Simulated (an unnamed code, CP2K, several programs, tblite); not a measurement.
Energy against volume for a 5-atom cell of Ca3BiN (Pm-3m) from a materials database, at fixed shape and fractional coordinates, computed by several methods (PBE and r2SCAN, where shown, with plane waves in the unnamed code); the cell shown is that of r2SCAN. It is cubic, Pm-3m (No. 221); conventional cell a = 4.886 Å, 23.33 Å³ an atom. Around Ca lie 2 N at 2.44 Å and 4 Bi at 3.45 Å; around Bi lie 12 Ca at 3.45 Å; around N lie 6 Ca at 2.44 Å. Calculated for a static, non-magnetic cell. Energies count from each curve's lowest point; fits are third-order Birch-Murnaghan.

```cif
data_structure
_symmetry_space_group_name_H-M 'Pm-3m'
_symmetry_Int_Tables_number 221
_cell_length_a 4.8859
_cell_length_b 4.8859
_cell_length_c 4.8859
_cell_angle_alpha 90.000
_cell_angle_beta 90.000
_cell_angle_gamma 90.000
_cell_volume 116.63
loop_
_atom_site_label
_atom_site_type_symbol
_atom_site_symmetry_multiplicity
_atom_site_Wyckoff_symbol
_atom_site_fract_x
_atom_site_fract_y
_atom_site_fract_z
_atom_site_occupancy
Ca1 Ca 3 c 0.50000 0.00000 0.50000 1
Bi1 Bi 1 a 0.00000 0.00000 0.00000 1
N1 N 1 b 0.50000 0.50000 0.50000 1
```

GFN2-xTB (tblite), on the shape of the cell shown, as a cluster of 40 atoms at the zone centre:
```csv
V (Å³/atom),E (meV/atom)
20.528,0.00
21.927,9.47
23.327,35.52
24.727,71.76
26.126,113.17
```
This method gives a far smaller gap than DFT in a full basis, or none.
The lowest point is an end point, so the minimum isn't bracketed.

GFN1-xTB (tblite), on the shape of the cell shown, as a cluster of 40 atoms at the zone centre:

| V (Å³/atom) | E (meV/atom) |
| --- | --- |
| 20.528 | 41.71 |
| 21.927 | 9.50 |
| 23.327 | 0.00 |
| 24.727 | 3.90 |
| 26.126 | 24.49 |

This method gives a far smaller gap than DFT in a full basis, or none.
The points scatter about a smooth fit, so no fit is quoted.

PBE/SZV (CP2K), on the shape of the cell shown:

| V (Å³/atom) | E (meV/atom) |
| --- | --- |
| 20.528 | 628.36 |
| 21.927 | 387.39 |
| 23.327 | 212.23 |
| 24.727 | 87.32 |
| 26.126 | 0.00 |

This method gives a far smaller gap than DFT in a full basis, or none.
The lowest point is an end point, so the minimum isn't bracketed.

Task: r2SCAN, on the shape of its own relaxed cell, gives
```tsv
V (Å³/atom)	E (meV/atom)
21.927	17.43
22.627	4.16
23.327	0.00
24.027	3.66
24.727	14.01
```
What equilibrium volume and bulk modulus follow?

Result: V₀ = 23.33 Å³ an atom and B₀ = 59 GPa.

Task: PBE, on the shape of its own relaxed cell, gives
```csv
V (Å³/atom),E (meV/atom)
22.275,16.35
22.985,3.95
23.696,0.00
24.407,3.33
25.118,12.90
```
What equilibrium volume and bulk modulus follow?

Result: V₀ = 23.71 Å³ an atom and B₀ = 54 GPa.

Spin-orbit coupling is left out; in compounds of Pb, Bi, Tl or Hg it can lower a gap by up to about 1 eV, split its edges or invert the bands.

Wall times, where recorded: PBE single point in the unnamed code (5 runs, 5 atoms), 1.4 to 1.6 s each on 2 threads; r2SCAN single point in the unnamed code (5 runs, 5 atoms), 3.4 to 4.5 s each on 2 threads. They ran on Arm Neoverse V1. The times give a sense of scale, and aren't a controlled comparison. The hosts were shared with other jobs. The unnamed code was a development build.
